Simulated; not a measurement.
Runs of the program on LuSi2Rh2. The structure is tetragonal, space group I4/mmm (No. 139). The conventional cell has a = 4.005 Å, b = 4.005 Å, c = 9.830 Å, α = 90.00°, β = 90.00°, γ = 90.00°. Around Lu (site symmetry 4/mmm) lie 10 Si at 3.14 to 3.56 Å and 8 Rh at 3.17 Å. Around Rh (site symmetry -4m2) lie 4 Si at 2.29 Å. Si (site symmetry 4mm) has 4 Rh at 2.29 Å as nearest neighbours.

```csv
task,level,spin,cell,k mesh,cutoff (eV),points for each segment of the path,gap on the mesh (eV),pressure (GPa),relaxed volume (Å³/atom),largest force (eV/Å)
relaxation of cell and atoms,BLYP,off,relaxed,9 × 9 × 9,420,-,-,0.0,16.79,-
relaxation of cell and atoms,RPBE+D3(BJ),off,relaxed,9 × 9 × 9,420,-,-,0.0,13.76,-
band structure,r2SCAN,"SOC, no magnetisation",as given,7 × 7 × 7,500,14,none,8.5,-,(a)
band structure,BLYP,off,as given,9 × 9 × 9,420,14,none,18.8,-,3.53
relaxation of cell and atoms,revPBE,off,relaxed,9 × 9 × 9,420,-,-,0.0,16.33,-
band structure,revPBE,off,as given,9 × 9 × 9,420,14,none,14.3,-,3.52
relaxation of cell and atoms,RPBE+D4,off,relaxed,9 × 9 × 9,420,-,-,0.0,15.47,-
band structure,r2SCAN,off,as given,9 × 9 × 9,500,14,none,8.7,-,(b)
```

Alike in all rows: potentials or basis built-in PAW; smearing fermi-dirac 0.05 eV.

Q: Fill in the values left out.

A: (a) 3.32; (b) 3.26.

Caveats: the PAW data sets come from PBE, with cores solved anew for the run's functional, which leaves a small shift of forces and pressure; the plane-wave basis is chosen anew once the cell has moved, so the energies of steps on either side of that aren't comparable (some runs); forces of over 1 eV/Å show positions far from the minimum, so gaps and moduli don't describe the material at rest (some runs); spin-orbit coupling is left out, which moves the levels of the heavy elements (some runs); the volume moved by -13 % from the deposited cell, more than functionals usually miss (some runs); so large a pressure means that the cell lies far from this level's equilibrium, or that cutoff or potentials fall short (some runs).

A k mesh can miss the band edges, and rows without SOC leave out spin-orbit coupling on Lu, Rh.

A gap of «none» marks a metal or a gap under the smearing width.

Runs at the PBE level aren't shown here.

Cost: 8 timed runs behind this (inputs of 5 atoms) took 9.5 s to 2.2 min of wall time each (median 20 s), on 2 threads of Intel Xeon 6975P-C (Granite Rapids). Of these: BLYP band structure, 9.5 s; revPBE band structure, 9.7 s; revPBE cell relaxation, 19 s; RPBE+D4 cell relaxation, 21 s; BLYP cell relaxation, 26 s; r2SCAN band structure with spin-orbit coupling, 2.2 min. Launch command: `dft run input.yaml --threads 2 --pin off --max-ram 5632MiB --backend cpu --events-out ev --progress --plain --runs-dir out`. This isn't a like-for-like benchmark. The hosts were shared, so the times are rough. The program was a development build.
